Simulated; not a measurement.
**What a strained ZrO2 layer does to its nuclei**

Cell: a measured structure from the Crystallography Open Database (COD) whose atoms were relaxed with PBE, the cell held.

```yaml
crystal:
  lattice:
    - [3.59610, 0.00000, 0.00000]
    - [0.00000, 3.59610, 0.00000]
    - [0.00000, 0.00000, 5.17700]
  atoms:
    - { symbol: Zr, position: [0.00000, 0.00000, 0.00000] }
    - { symbol: Zr, position: [0.50000, 0.50000, 0.50000] }
    - { symbol: O, position: [0.00000, 0.50000, 0.20119] }
    - { symbol: O, position: [0.00000, 0.50000, 0.70119] }
    - { symbol: O, position: [0.50000, 0.00000, 0.29881] }
    - { symbol: O, position: [0.50000, 0.00000, 0.79881] }
```

Atom numbers follow the list; atoms alike are taken as one site, whose name carries the number of the first.

The numbers come from a DFT calculation (PBE, plane waves and PAW, scalar-relativistic, 420 eV cutoff, Γ-centred 8×8×6 k-points, Fermi–Dirac smearing 0.02 eV).

The cell is stretched along z (the third Cartesian axis of the run's cell), x and y held, and the ions relax again each time.

| strain along z (%) | Zr: V along z (10²¹ V/m²) | O: V along z (10²¹ V/m²) |
| --- | --- | --- |
| -3 | 4.41 | -0.94 |
| -2 | 4.76 | -0.77 |
| -1 | 4.94 | -0.60 |
| 0 | 5.23 | -0.45 |
| +1 | 5.60 | -0.32 |
| +2 | 6.07 | -0.21 |
| +3 | ? | ? |

(1) Estimate the row at +3 % from the others.

## Answers

(1) Zr: 6.34; O: -0.09. Worked for Zr: a straight line through the other 6 rows has a slope of 0.318 × 10²¹ V/m² per per cent of strain and gives 6.28 at +3 %, against 6.34 from the run; the rows don't lie on one smooth curve, and relaxations that stop at forces of about 0.02 eV/Å can cause such scatter. For 91Zr that is −1.4 MHz of C_Q per per cent. Worked for O: a straight line through the other 6 rows has a slope of 0.148 × 10²¹ V/m² per per cent of strain and gives -0.03 at +3 %, against -0.09 from the run; over all rows the step per per cent runs from 0.17 at the compressed end to 0.13 at the stretched end.

At this cell the PBE pressure is 6 GPa, so with PBE the cell would grow if it were relaxed. Without spin–orbit coupling (the program notes it for Zr) the gradients can shift by some per cent, and by up to a factor of two, as the program warns.

Run times: 7 timed runs behind this (inputs of 6 atoms) took 11 to 14 s of wall time each (median 12 s), on one thread of Intel Xeon 6975P-C (Granite Rapids). Launch command: `dft run input.yaml --threads 1 --pin off --max-ram 3072MiB --backend cpu --events-out ev --progress --plain --runs-dir out`. The hosts were shared, and the program was a development build.
